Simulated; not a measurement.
# NbN: what the smearing changes

Aim: hold NbN and all else fixed and vary the smearing, to see how far energy and properties move.

Computed with an electronic-structure code (DFT, PBE, all-electron LAPW, scalar-relativistic, unless a step's input says otherwise).

### Step 1. Starting point

It takes space group P-6m2 (No. 187, hexagonal). The conventional cell has a = 2.940 Å, b = 2.940 Å, c = 2.790 Å, α = 90.00°, β = 90.00°, γ = 120.00°. Nb (site symmetry -6m2) has 6 N at 2.20 Å as nearest neighbours. N (site symmetry -6m2) is surrounded by 6 Nb at 2.20 Å.

Coordinates:

```
CELL_PARAMETERS angstrom
2.94000 0.00000 0.00000
-1.47000 2.54611 0.00000
0.00000 0.00000 2.79000
ATOMIC_POSITIONS crystal
Nb 0.00000 0.00000 0.50000
N 0.66667 0.33333 0.00000
```

The cell comes from a crystallographic database entry that wasn't checked; take it as a given geometry, which may be far from equilibrium.

Atoms are numbered in the order of the input: Nb1, N2.

### Step 2. With Gaussian smearing of 0.05 eV

input.yaml reads:

```yaml
crystal:
  lattice:
    - [2.9399979704, 0.0, 0.0]
    - [-1.4699989852, 2.5461129295, 0.0]
    - [0.0, 0.0, 2.79]
  atoms:
    - { symbol: Nb, position: [0.0, 0.0, 0.5] }
    - { symbol: "N", position: [0.6666666667, 0.3333333333, 0.0] }
kpoints:
  mp_grid: { grid: [16, 16, 15] }
scf:
  occupations: { method: gaussian, width: 0.05 }
hamiltonian:
  xc: pbe
  pseudopotentials: { kind: all_electron, lapw: { basis_error: 0.00025 } }
output:
  forces: true
  stress: true
  eigenvalues: true
```

### Step 3. With Fermi–Dirac smearing of 0.01 eV

Changes to input.yaml since step 2:

```diff
@@ -11,3 +11,3 @@
 scf:
-  occupations: { method: gaussian, width: 0.05 }
+  occupations: { method: fermi_dirac, width: 0.01 }
 hamiltonian:
```

### Step 4. With Gaussian smearing of 0.2 eV

Changes to input.yaml since step 3:

```diff
@@ -11,3 +11,3 @@
 scf:
-  occupations: { method: fermi_dirac, width: 0.01 }
+  occupations: { method: gaussian, width: 0.2 }
 hamiltonian:
```

### Step 5. With Methfessel–Paxton smearing of 0.2 eV

Changes to input.yaml since step 4:

```diff
@@ -11,3 +11,3 @@
 scf:
-  occupations: { method: gaussian, width: 0.2 }
+  occupations: { method: methfessel_paxton, width: 0.2 }
 hamiltonian:
```

### Step 6. With tetrahedron filling

Changes to input.yaml since step 5:

```diff
@@ -11,3 +11,3 @@
 scf:
-  occupations: { method: methfessel_paxton, width: 0.2 }
+  occupations: { method: tetrahedron }
 hamiltonian:
```

(Steps that only read results are left out.)

Before running it: what results should come out? Wanted: pressure, lowest to highest.

As calculated:

| quantity | value |
| --- | --- |
| largest change of energy from «Gaussian smearing of 0.05 eV» (zero smearing) | -0.1 meV/atom (Methfessel–Paxton smearing of 0.2 eV) |
| pressure, lowest to highest (LAPW) | 17.26 to 17.29 GPa |

**Reading.** Across the runs the energy spans 0.1 meV/atom. The pressure spans 0.02 GPa (LAPW, the tetrahedron run left out, since its derivatives are unreliable).

Time and hardware: 5 timed runs behind this (inputs of 2 atoms) took 33 to 42 s of wall time each (median 39 s), on one thread (processor not recorded). The program was a development build.
